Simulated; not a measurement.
Input and command of a calculation (plane waves; scalar-relativistic PAW potentials unless the input names others):

```yaml
crystal:
  lattice:
    - [0.0, 2.4044111616, 2.5005876081]
    - [2.4044111616, 0.0, 2.5005876081]
    - [2.4044111616, 2.4044111616, 0.0]
  atoms:
    - { symbol: B, position: [0.0, 0.0, 0.0] }
    - { symbol: As, position: [0.75, 0.75, 0.75] }
basis:
  ecutwfc: "400 K"
kpoints:
  mp_grid: { grid: [10, 10, 10] }
hamiltonian:
  xc: pbe
scf:
  occupations: { method: gaussian, width: 0.05 }
  max_iter: 60
output:
  forces: true
  eigenvalues: true
  stress: true
```

```bash
dft run input.yaml --threads 2 --pin off --max-ram 5120MiB --backend cpu --events-out ev --progress --plain --runs-dir out
```

Problem. What will the program do with this input?

Solution. The program refuses it, because of a cutoff in the wrong unit (basis.ecutwfc: 420 → "400 K"). With the sound run's settings it is accepted.

Abridged log:
```
Error: inconsistent input (basis.ecutwfc, kpoints): the smallest per-k basis holds n_pw = 0 plane waves (k-point 1, counted from 0 among those solved) but the deck needs at least 10 band(s) per channel, and no run solves more bands than the smallest per-k basis has plane waves; raise basis.ecutwfc until the smallest per-k basis, which caps the automatic band count, holds at least 10 plane waves
```